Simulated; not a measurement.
**MnNi3 under changes of volume**

One of the cells (11.596 Å³/atom); the others are scaled copies at fixed shape and fractional positions:

```
Ni Mn
1.0
     3.59300    0.00000    0.00000
     0.00000    3.59300    0.00000
     0.00000    0.00000    3.59300
Ni Mn
3 1
Direct
  0.50000 0.50000 0.00000
  0.50000 0.00000 0.50000
  0.00000 0.50000 0.50000
  0.00000 0.00000 0.00000
```

* Program: an electronic-structure code
* Functional: r2SCAN
* Potentials or basis: built-in PAW
* Cutoff: 500 eV (not typed: the program's choice for these potentials)
* k mesh: 7 × 7 × 7
* Occupations: fermi-dirac, width 0.05 eV
* Spin: collinear spin, ferromagnetic start
* Starting moments: [1.0, 1.0, 1.0, 4.0] μB

| volume (Å³/atom) | energy over the lowest point (meV/atom) | pressure (GPa) | moment (μB per cell) |
| --- | --- | --- | --- |
| 10.900 | 3.11 | 4.4 | 5.36 |
| 11.132 | 0.00 | 0.3 | 5.44 |
| 11.364 | 2.38 | -3.3 | 5.53 |
| 11.596 | 9.52 | -6.4 | 5.62 |
| 11.828 | ? | ? | ? |
| 12.060 | 36.11 | -11.8 | 5.76 |
| 12.292 | 54.95 | -14.1 | 5.81 |

Task: What does the run at 11.828 Å³/atom give?

Result: Energy over the lowest point 20.87 meV/atom; pressure -9.3 GPa; moment 5.70 μB per cell.

Worked out: A Birch-Murnaghan fit of order 3 (a polynomial in V^(-2/3)) to the other rows has its minimum at 11.14 Å³/atom with B0 = V·E''(V) = 176 GPa and B' = 4.2. It gives 20.88 meV/atom at 11.828 Å³/atom, against the run's 20.87, and -dE/dV = -9.3 GPa, against -9.3. A parabola through the other rows of the moment, of slope 0.302 μB per Å³/atom there, gives 5.69 μB, against the run's 5.70.

Energies are extrapolated to zero smearing.

Caveats: the magnetic or orbital state may not be the lowest; the PAW data sets come from PBE, with cores solved anew for the run's functional, which leaves a small shift of forces and pressure.

Time and hardware: 7 timed runs behind this (r2SCAN single point; inputs of 4 atoms) needed 22 to 29 s of wall time each (median 24 s), on one thread of Intel Xeon at 2.3 GHz. Launch command: `dft run input.yaml --threads 1 --pin off --max-ram 3584MiB --backend cpu --events-out ev --progress --plain --runs-dir out`. The hosts were shared with other jobs. The program was a development build.
